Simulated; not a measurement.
Structure: Cd2SeS (P3m1) from a database structure, at its r2SCAN minimum. Space group P3m1 (No. 156), trigonal; a = 4.251 Å, c = 6.929 Å in the conventional setting, 27.11 Å³ an atom. Cd has 1 S at 2.55 Å and 3 Se at 2.63 Å; Cd has 3 S at 2.57 Å and 1 Se at 2.66 Å; Se has 4 Cd at 2.63–2.66 Å; S has 4 Cd at 2.55–2.57 Å.

```
Cd Se S
1.0
     4.25058    0.00000    0.00000
    -2.12529    3.68111    0.00000
     0.00000    0.00000    6.92932
Cd Se S
2 1 1
Direct
  0.00000 0.00000 0.48932
  0.33333 0.66667 0.01058
  0.33333 0.66667 0.62643
  0.00000 0.00000 0.12167
```

5 runs of a plane-wave code on this cell differ in the functional (and in the settings that go with it). Levels are in eV from each run's valence top; v1 is the last filled band, c1 the first empty one.

Run A, mean stress +0.1 GPa (compression positive):

| point | v2 | v1 | c1 | c2 |
| --- | --- | --- | --- | --- |
| Γ | 0.00 | 0.00 | 2.31 | 4.07 |
| M | -1.51 | -0.85 | 4.96 | 5.18 |
| K | -1.97 | -1.87 | 5.88 | 6.41 |

Run B, mean stress +0.2 GPa (compression positive):

| point | v2 | v1 | c1 | c2 |
| --- | --- | --- | --- | --- |
| Γ | 0.00 | 0.00 | 1.70 | 3.40 |
| M | -1.47 | -0.83 | 4.27 | 4.49 |
| K | -1.92 | -1.82 | 5.21 | 5.68 |

Run C, mean stress -3.4 GPa (compression positive):

| point | v2 | v1 | c1 | c2 |
| --- | --- | --- | --- | --- |
| Γ | 0.00 | 0.00 | 0.47 | 2.17 |
| M | -1.40 | -0.78 | 3.04 | 3.33 |
| K | -1.85 | -1.71 | 4.17 | 4.34 |

Run D, mean stress +1.4 GPa (compression positive):

| point | v2 | v1 | c1 | c2 |
| --- | --- | --- | --- | --- |
| Γ | 0.00 | 0.00 | 0.75 | 2.40 |
| M | -1.37 | -0.77 | 3.24 | 3.53 |
| K | -1.81 | -1.68 | 4.37 | 4.49 |

Run E, mean stress 0.0 GPa (compression positive):

| point | v2 | v1 | c1 | c2 |
| --- | --- | --- | --- | --- |
| Γ | 0.00 | 0.00 | 1.22 | 2.87 |
| M | -1.39 | -0.78 | 3.68 | 3.93 |
| K | -1.83 | -1.71 | 4.63 | 4.99 |

**Question.** Match the runs to LDA, PBE, r2SCAN, HSE06, PBE0.

**Answer.** A is PBE0, B is HSE06, C is LDA, D is PBE, E is r2SCAN. In order of the gap: LDA 0.47, PBE 0.75, r2SCAN 1.22, HSE06 1.70, PBE0 2.31 eV.

No spin polarisation and no zero-point or thermal motion.

Spin-orbit coupling is left out.

The program warns that its thresholds are loose for a hybrid's stress.

The meshes of the hybrids are coarse, so their gaps aren't converged to the digits shown.

Wall-clock times with 4 atoms in the input: PBE relaxation, 16 s; LDA single point, 16 s; PBE band structure, 24 s; r2SCAN single point, 36 s; r2SCAN relaxation, 42 s; HSE06 single point, 3.7 min; PBE0 single point, 3.9 min. They ran on 2 threads of Arm Neoverse V1. Launch command: `dft run input.yaml --threads 2 --pin off --max-ram 2211MiB --backend cpu --events-out ev --progress --plain --runs-dir out`. This isn't a like-for-like benchmark. The hosts were shared with other jobs. The program was a development build.
